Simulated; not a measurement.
A 12-atom cell of H6PbCNCl3 (Pm) from a materials database, relaxed with r2SCAN+rVV10. Space group Pm (No. 6), monoclinic; conventional cell a = 5.674 Å, b = 5.609 Å, c = 5.740 Å, β = 92.0°, 15.21 Å³ an atom. H is surrounded by 1 C at 1.09 Å; H is surrounded by 1 N at 1.03 Å and 1 Cl at 2.30 Å; H is surrounded by 1 N at 1.02 Å and 1 Cl at 2.59 Å; Pb is surrounded by 6 Cl at 2.82–2.93 Å; C is surrounded by 3 H at 1.09 Å and 1 N at 1.49 Å; N is surrounded by 3 H at 1.02–1.03 Å and 1 C at 1.49 Å; Cl is surrounded by 2 H at 2.30 Å and 2 Pb at 2.84–2.93 Å (further sites aren't listed).

```yaml
crystal:
  lattice:
    - [5.67324, 0.00000, 0.09944]
    - [0.00000, 5.60900, 0.00000]
    - [0.09946, 0.00000, 5.73936]
  atoms:
    - { symbol: H, position: [0.94568, 0.50000, 0.75574] }
    - { symbol: H, position: [0.80462, 0.34042, 0.99026] }
    - { symbol: H, position: [0.80462, 0.65958, 0.99026] }
    - { symbol: H, position: [0.22773, 0.35106, 0.02673] }
    - { symbol: H, position: [0.22773, 0.64894, 0.02673] }
    - { symbol: H, position: [0.10089, 0.50000, 0.24495] }
    - { symbol: Pb, position: [0.48378, 0.00000, 0.49292] }
    - { symbol: C, position: [0.90355, 0.50000, 0.94184] }
    - { symbol: N, position: [0.12822, 0.50000, 0.06776] }
    - { symbol: Cl, position: [0.43470, 0.00000, 0.98703] }
    - { symbol: Cl, position: [0.43804, 0.50000, 0.53686] }
    - { symbol: Cl, position: [0.97879, 0.00000, 0.43431] }
```

3 runs of the program on this cell differ in the functional (and in the settings that go with it). Levels are in eV from each run's valence top; v1 is the last filled band, c1 the first empty one.

Run A, mean stress +0.8 GPa (compression positive):
```
point     v5     v3     v1    c1    c2    c3
    Γ  -2.88  -2.57  -2.29  5.73  6.85  7.34
    Z  -2.83  -2.47  -1.51  4.87  6.68  7.18
    D  -2.83  -2.46  -0.82  4.25  4.40  6.83
```

Run B, mean stress +0.8 GPa (compression positive):
```
point     v5     v3     v1    c1    c2    c3
    Γ  -2.81  -2.50  -2.22  5.04  6.15  6.64
    Z  -2.76  -2.40  -1.48  4.20  5.98  6.47
    D  -2.76  -2.39  -0.80  3.58  3.73  6.12
```

Run C, mean stress +0.6 GPa (compression positive):
```
point     v5     v3     v1    c1    c2    c3
    Γ  -2.44  -2.16  -1.88  4.56  5.66  6.14
    Z  -2.39  -2.05  -1.33  3.82  5.48  5.96
    D  -2.39  -2.05  -0.73  3.21  3.37  5.62
```

Question: Match the runs to r2SCAN, HSE06, PBE0.

Answer: A is PBE0, B is HSE06, C is r2SCAN. In order of the gap: r2SCAN 2.80, HSE06 3.15, PBE0 3.81 eV.

The values are computed, spin-unpolarised, and not measurements.

Spin-orbit coupling is left out; in compounds of Pb, Bi, Tl or Hg it can lower a gap by up to about 1 eV, split its edges or invert the bands.

The stress of a hybrid is loosely converged in these runs.

The meshes of the hybrids are coarse, so their gaps aren't converged to the digits shown.

Time and hardware: 6 timed runs behind this (inputs of 12 atoms) took 24 s to 2 min of wall time each (median 72 s), on one NVIDIA H100 GPU, with 2 threads of AMD EPYC 7R13 (Zen 3). Of these: PBE band structure, 24 s; r2SCAN single point, 38 s; r2SCAN+rVV10 relaxation, 58 s; PBE0 single point, 1.7 min; HSE06 single point, 2 min. This isn't a like-for-like benchmark. The hosts were shared, so the times are rough. The program was a development build.
